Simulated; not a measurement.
## Structure relaxation of K2SnS3

Theory: DFT PBEsol, scalar-relativistic, plane waves, PAW.

The start is a database structure of K2SnS3, space group P-1 (No. 2).

The final relaxation ran on this input, with the default PAW datasets:

```yaml
crystal:
  lattice:
    - [6.7719644797, 0.0, 0.0]
    - [2.9313668041, 6.887332648, 0.0]
    - [2.4065479699, 1.2079106324, 7.8089609106]
  atoms:
    - { symbol: K, position: [0.14873786, 0.46074109, 0.19306955] }
    - { symbol: K, position: [0.85126214, 0.53925891, 0.80693045] }
    - { symbol: K, position: [0.58885805, 0.20838437, 0.62491273] }
    - { symbol: K, position: [0.41114195, 0.79161563, 0.37508727] }
    - { symbol: Sn, position: [0.85363099, 0.06488434, 0.19375004] }
    - { symbol: Sn, position: [0.14636901, 0.93511566, 0.80624996] }
    - { symbol: S, position: [0.13423091, 0.18211285, 0.56714404] }
    - { symbol: S, position: [0.86576909, 0.81788715, 0.43285596] }
    - { symbol: S, position: [0.65517778, 0.3956344, 0.2201109] }
    - { symbol: S, position: [0.34482222, 0.6043656, 0.7798891] }
    - { symbol: S, position: [0.22696031, 0.04681557, 0.03159606] }
    - { symbol: S, position: [0.77303969, 0.95318443, 0.96840394] }
basis:
  ecutwfc: 420
kpoints:
  mp_grid: { grid: [6, 4, 4] }
hamiltonian:
  xc: pbesol
scf:
  occupations: { method: gaussian, width: 0.02 }
output:
  forces: true
  stress: true
  eigenvalues: true
relax:
  adjacent_minimum: "off"
  f_tol: 0.01
  max_steps: 80
  cell: { stress_tol: 0.05 }
```

Launched as:

```bash
dft run input.yaml --threads 1 --pin off --max-ram 2560MiB --backend cpu --events-out ev --progress --plain --runs-dir out
```

It took 14 min on 1 thread of Arm Neoverse V1 (shared host), peak memory 1.1 GiB.

End of the output:

```
SCF converged after 5 iterations
Free energy (F): -23284.139684 eV
Harris-Foulkes:  -23284.139684 eV  (|F-HF|=1.09e-11)
Internal energy: -23284.139684 eV  (E = F + TS)
E sigma→0 (E₀):  -23284.139684 eV
Fermi energy:    4.523560 eV
--- Per-component energies (eV) ---
  E_band       = -790.697190
  E_kinetic    = 2029.733325
  E_local      = -6228.631041  (includes V_loc(G=0)·N_el)
  E_nonlocal   = 168.358658
  E_hartree    = 2740.813516
  E_xc         = -1866.248955
  E_vxc        = -1369.583883  (∫ρ·V_xc dr)
  E_paw        = -14692.366204  (= ΣΔE_a)
  E_vpaw       = -872.201232  (= ΣTr[D̂ρ^β])
  E_aug_tail   = -0.000004  (compensation charges beyond the density's cutoff)
  E_ewald      = -5437.171895
  E_core_change = 1.372916  (= ΣΔE_core)
  E_smearing   =  0.000000  (= −TS)
  E_closure    =  0.000000  (closes the sum)
  Σ components = -23284.139684   (vs F -23284.139684, Δ=0.00e0)
--- Forces (eV/Å), atoms counted from 1 ---
  atom   1  K     -0.00498863     0.00028343    -0.00325906
  atom   2  K      0.00498863    -0.00028343     0.00325906
  atom   3  K     -0.00086172     0.00136710     0.00029829
  atom   4  K      0.00086172    -0.00136710    -0.00029829
  atom   5  Sn    -0.00283344    -0.00272811    -0.00218114
  atom   6  Sn     0.00283344     0.00272811     0.00218114
  atom   7  S     -0.00008965    -0.00369358    -0.00134206
  atom   8  S      0.00008965     0.00369358     0.00134206
  atom   9  S      0.00058359    -0.00514317     0.00067317
  atom  10  S     -0.00058359     0.00514317    -0.00067317
  atom  11  S     -0.00408408     0.00260207    -0.00315492
  atom  12  S      0.00408408    -0.00260207     0.00315492
  max |Σ_I F_I| component: 0.00e0 eV/Å
--- Stress (GPa, compression-positive) ---
       -0.015686       0.003032       0.001367
        0.003032      -0.008938       0.005409
        0.001367       0.005409      -0.007355
  P = ⅓ Tr σ = -0.0107 GPa (-0.107 kbar)
--- Relaxed structure (7 steps of the walk, 7 accepted, 1 SCFs on fresh bases) ---
  F+E_penalty+E_count = -23284.13968416 eV   max|allowed force component| = 5.143e-3 eV/Å   (the final SCF, on the basis selected at the relaxed cell)
  cell:  # Å, volume = 353.5580 Å³
    - [6.631920, -0.015387, -0.045693]
    - [2.855097, 6.817607, -0.010384]
    - [2.301346, 1.202035, 7.797884]
  atoms:
    - { symbol: K, position: [0.145284, 0.463200, 0.192840] }
    - { symbol: K, position: [0.854716, 0.536800, 0.807160] }
    - { symbol: K, position: [0.597658, 0.209900, 0.616822] }
    - { symbol: K, position: [0.402342, 0.790100, 0.383178] }
    - { symbol: Sn, position: [0.850804, 0.065288, 0.191736] }
    - { symbol: Sn, position: [0.149196, 0.934712, 0.808264] }
    - { symbol: S, position: [0.136986, 0.184224, 0.568420] }
    - { symbol: S, position: [0.863014, 0.815776, 0.431580] }
    - { symbol: S, position: [0.653109, 0.400046, 0.217031] }
    - { symbol: S, position: [0.346891, 0.599954, 0.782969] }
    - { symbol: S, position: [0.230805, 0.047162, 0.037156] }
    - { symbol: S, position: [0.769195, 0.952838, 0.962844] }
```

Total energies depend on the potentials used, so only differences within one code and one set of settings carry meaning.

The result has space group P-1 (No. 2). K on Wyckoff site i (2 atoms of the primitive cell) is coordinated by 6 S at 3.27–3.42 Å (next S at 3.90 Å); around K on Wyckoff site i (2 atoms of the primitive cell) lie 6 S at 3.15–3.42 Å (next Sn at 3.66 Å); Sn is coordinated by 4 S at 2.34–2.49 Å; S on Wyckoff site i (2 atoms of the primitive cell) has 1 Sn at 2.35 Å.

Against the elements it lies at -0.926 eV/atom. Energies over the elements count from the elements' standard structures at the same level, with no empirical corrections.

A structure relaxed within its symmetry needn't be a true minimum.